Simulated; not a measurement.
# What strain does to SrGaGeH (P3m1)

A 4-atom cell of SrGaGeH (P3m1) from a materials database, relaxed with r2SCAN in a plane-wave code. The symmetry is P3m1 (No. 156, trigonal); conventional cell a = 4.215 Å, c = 4.982 Å, 19.16 Å³ an atom. Around Sr lie 3 H at 2.48 Å and 6 Ge at 3.27–3.71 Å; around Ga lie 1 H at 1.73 Å and 3 Ge at 2.50 Å; around Ge lie 3 Ga at 2.50 Å and 6 Sr at 3.27–3.71 Å; around H lie 1 Ga at 1.73 Å and 3 Sr at 2.48 Å.

The axes x, y and z are those of this cell:
```
Sr Ga Ge H
1.0
     4.21457    0.00000    0.00000
    -2.10729    3.64993    0.00000
     0.00000    0.00000    4.98237
Sr Ga Ge H
1 1 1 1
Direct
  0.33333 0.66667 0.00279
  0.66667 0.33333 0.55798
  0.00000 0.00000 0.44031
  0.66667 0.33333 0.90452
```

Unstrained: The PBE gap is indirect, 0.539 eV (k = (-0.010, 0.005, -1/2) to A), below the direct gap of 0.541 eV at A. Least and direct gap differ so little that the kind isn't settled. The lowest empty level at M lies only 14 meV higher, so the place of the conduction bottom isn't settled. With r2SCAN the valence top lies at k = (-0.010, 0.005, -1/2) and the conduction bottom at M, 0.839 eV higher; the smallest vertical gap, at A, is 0.948 eV. With HSE06 the valence top lies at A and the conduction bottom at M, 1.044 eV higher; the smallest vertical gap, at A, is 1.325 eV. Meshes: PBE 12×12×6, r2SCAN 12×12×6, HSE06 6×6×4. Strains are changes of length per length. After each strain the atoms were relaxed again with r2SCAN within the symmetry that the strain leaves, so tilts or polar shifts that break it weren't tested; points keep the names that they have in the unstrained zone. No spin polarisation and no zero-point or thermal motion.

Changes of the least gap in eV (an overlap counts as a negative gap):
```csv
strain,volume change (%),space group,PBE,r2SCAN,HSE06,"energy rise, r2SCAN (meV/atom)"
"epitaxial -3.83 % in the xy plane, free normal strain +2.38 %",-5.3,P3m1,-0.092,-0.144,-0.164,31.1
uniaxial +1.76 % along y,+1.8,Cm,-0.189,-0.102,-0.077,2.6
uniaxial +4.98 % along x,+5.0,Cm,-0.444,-0.479,-0.354,18.9
isotropic +3.04 % on every length,+9.4,P3m1,-0.467,-0.424,-0.317,25.0
```

Epitaxial -3.83 % in the xy plane, free normal strain +2.38 %. HSE06: the gap goes from 1.044 to 0.880 eV (-0.164 eV). Stress change with r2SCAN, compression positive: xx +7.40, yy +7.40, zz -0.02 GPa.

Uniaxial +1.76 % along y, other directions held. HSE06: the gap goes from 1.044 to 0.967 eV (-0.077 eV). Stress change with r2SCAN, compression positive: xx -0.51, yy -2.35, zz -0.35, yz +0.24 GPa.

Uniaxial +4.98 % along x, other directions held. HSE06: the gap goes from 1.044 to 0.690 eV (-0.354 eV); the edges go from A → M to (0, -0.018, -0.471) → A. Stress change with r2SCAN, compression positive: xx -5.89, yy -1.28, zz -0.84, yz -0.61 GPa.

Isotropic +3.04 % on every length. HSE06: the gap goes from 1.044 to 0.727 eV (-0.317 eV); it turns from indirect (A → M) to direct (A). Stress change with r2SCAN, compression positive: xx -4.77, yy -4.77, zz -2.91 GPa.

The runs are scalar-relativistic, without spin-orbit coupling.

Where an edge lies off the special points, it is a point of the mesh or the k point where a search put PBE's edge or least direct gap, reused for the other functionals, whose own edges may lie a little apart.

Coordinates of k points refer to the reciprocal vectors of the primitive cell of the runs.

The meshes of the hybrids are coarse, so their gaps aren't converged to the digits shown.

Wall times with 4 atoms in the input: PBE single point (5 runs), 5.1 to 15 s each; r2SCAN single point (5 runs), 12 to 35 s each; HSE06 single point (5 runs), 58 to 85 s each. They ran on 4 threads of Arm Neoverse V2. Launch command: `dft run input.yaml --threads 4 --pin off --max-ram 4608MiB --backend cpu --events-out ev --progress --plain --runs-dir out`. The times give a sense of scale, and aren't a controlled comparison. The hosts were shared, and the program was a development build.
